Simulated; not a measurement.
Take a crystal in which Na has been replaced by Rb on all its sites, with the cell rescaled by a rough guess (in some cases also distorted within its space group) and nothing relaxed:

```yaml
crystal:
  lattice:
    - [2.09525, 1.20969, 6.99919]
    - [-2.09525, 1.20969, 6.99919]
    - [0.00000, -2.41939, 6.99919]
  atoms:
    - { symbol: Rb, position: [0.50000, 0.50000, 0.50000] }
    - { symbol: Bi, position: [0.00000, 0.00000, 0.00000] }
    - { symbol: S, position: [0.74648, 0.74648, 0.74648] }
    - { symbol: S, position: [0.25352, 0.25352, 0.25352] }
```

Level of theory: DFT PBEsol, scalar-relativistic, plane waves, PAW.

Cutoff 420 eV; k points 9×9×9 on the computed 4-atom cell (Γ-centred); Gaussian smearing, width 0.02 eV; no spin polarisation.

**Question.** Will this cell want to expand or contract, and how hard?

**Answer.** The pressure is 0.4 GPa (positive in compression), so the cell would expand.

**Question.** Is it a metal on this mesh?

**Answer.** No: the gap is 1.42 eV, the least direct gap 1.42 eV.

**Question.** What is its energy against the elements in their standard states?

**Answer.** -0.694 eV/atom at this unrelaxed geometry, with the elements in the same functional.

Spin-orbit coupling is left out, which matters for the bands of heavy elements. An odd mesh misses points on the zone edge, so a gap read on it can be too wide.

Run times: 4 timed runs behind this took 1.3 to 25 s of wall time each, on 1 to 8 threads (processor not recorded). Of these: PBEsol single point, 25 s on one thread. Launch command of the longest: `dft run input.yaml --threads 1 --pin off --max-ram 1331MiB --backend cpu --events-out ev --progress --plain --runs-dir out`. The program was a development build.
